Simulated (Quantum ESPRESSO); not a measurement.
Wanted: an ASE script for a Quantum ESPRESSO 7.5 run.

* Task: single point
* Functional: PBE
* Potentials or basis: SSSP 1.3 efficiency PBE
* Cutoff: 816 eV
* Density cutoff: 5987 eV
* k mesh: 11 × 11 × 6
* Occupations: fermi-dirac, width 0.05 eV
* Spin: no spin polarisation
* Mixing beta: 0.5
* Most SCF iterations: 120
* SCF threshold: 4e-10 Ry

The structure of MoPt lies in POSCAR:

```
MoPt
1.0
    2.8214747274      0.0000000000      0.0000000000
   -1.4107373637      2.4434687900      0.0000000000
    0.0000000000      0.0000000000      4.5270880000
Pt Mo
1 1
Direct
    0.3333333333      0.6666666667      0.5000000000
    0.6666666667      0.3333333333      0.0000000000
```

The cell comes from a database or a generator and needn't be the stable form of this composition.

These files were run (other wordings do the same):

run.py

```python
import numpy as np
from ase.calculators.espresso import Espresso, EspressoProfile
from ase.io import read

atoms = read('POSCAR')

input_data = {
    'control': {'calculation': 'scf', 'prefix': 'pwscf', 'outdir': './tmp', 'tprnfor': True, 'tstress': True, 'disk_io': 'nowf'},
    'system': {'ecutwfc': 60.0, 'ecutrho': 440.0, 'nbnd': 22, 'occupations': 'smearing', 'smearing': 'fd', 'degauss': 0.00367493},
    'electrons': {'conv_thr': 4e-10, 'electron_maxstep': 120, 'mixing_beta': 0.5},
}
pseudopotentials = {'Pt': 'pt_pbe_v1.4.uspp.F.UPF', 'Mo': 'Mo_ONCV_PBE-1.0.oncvpsp.upf'}
profile = EspressoProfile(command='pw.x', pseudo_dir='pseudo')
dft = Espresso(profile=profile, input_data=input_data, pseudopotentials=pseudopotentials, kpts=(11, 11, 6), koffset=(0, 0, 0))
atoms.calc = dft

print(f'energy {atoms.get_potential_energy():.8f} eV')
print('forces (eV/A)')
print(np.round(atoms.get_forces(), 6))
print('stress (eV/A^3, Voigt)')
print(np.round(atoms.get_stress(), 8))
print(f'Fermi level {dft.get_fermi_level():.4f} eV')
```

Potentials or basis: SSSP 1.3 efficiency PBE.

The run is started by

```bash
$ OMP_NUM_THREADS=1 python run.py
```

It gave:

```
Pressure               : -2.4 GPa
Band gap on the k mesh : none (metal or under the smearing width)
```

Wall time 50 s on 1 thread of Arm Neoverse V1, on a shared host, peak memory 0.18 GiB.
